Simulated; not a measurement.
Wanted: the native input for a run.

- Task: single point
- Functional: PBE
- Potentials or basis: PseudoDojo stringent (PBE files)
- Cutoff: 1530 eV
- Density cutoff: 6120 eV
- k mesh: 6 × 6 × 6
- Occupations: fixed
- Spin: no spin polarisation
- Hubbard terms: Ag d U = 4 eV
- Hubbard projectors: ortho-atomic
- Double counting: fll

AgI:

```
I Ag
1.0
     0.00000    3.08450    3.08450
     3.08450    0.00000    3.08450
     3.08450    3.08450    0.00000
I Ag
1 1
Direct
  0.50110 0.50738 0.49262
  0.00263 0.00319 0.00312
```

The cell comes from a database or a generator and needn't be the stable form of this composition.

The cell isn't the ideal one: atoms moved at random, drawn with an rms of 0.05 Å.

The input as run:

input.yaml

```yaml
crystal:
  lattice:
    - [0.0, 3.0845, 3.0845]
    - [3.0845, 0.0, 3.0845]
    - [3.0845, 3.0845, 0.0]
  atoms:
    - { symbol: I, position: [0.501098, 0.507375, 0.492616] }
    - { symbol: Ag, position: [0.002628, 0.00319, 0.003119] }
hamiltonian:
  xc: pbe
  pseudopotentials: { kind: nc, accuracy: stringent }
  hubbard:
    sites: [{ species: Ag, l: d, u_eff: 4.0 }]
    projectors: ortho-atomic
    double_counting: fll
kpoints:
  mp_grid: { grid: [6, 6, 6] }
scf:
  occupations: { method: fixed }
output:
  forces: true
  stress: true
  eigenvalues: true
  write_density: true
  write_potential: true
  elf: true
  volumetric_format: npy
```

Potentials or basis: PseudoDojo stringent (PBE files).

Command:

```sh
$ dft run input.yaml --threads 1 --pin off --max-ram 2560MiB --backend cpu --events-out ev --progress --plain --runs-dir out
```

It gave:

```yaml
Pressure: 0.4 GPa
Largest_force: 0.024 eV/Å
Band_gap_on_the_k_mesh: 1.15 eV, indirect (least direct gap 2.28 eV)
```

Caveat: spin-orbit coupling is left out, which moves the levels of the heavy elements.

Run time: 110 s on 1 thread of Arm Neoverse V2 (shared host), peak memory 1.4 GiB.
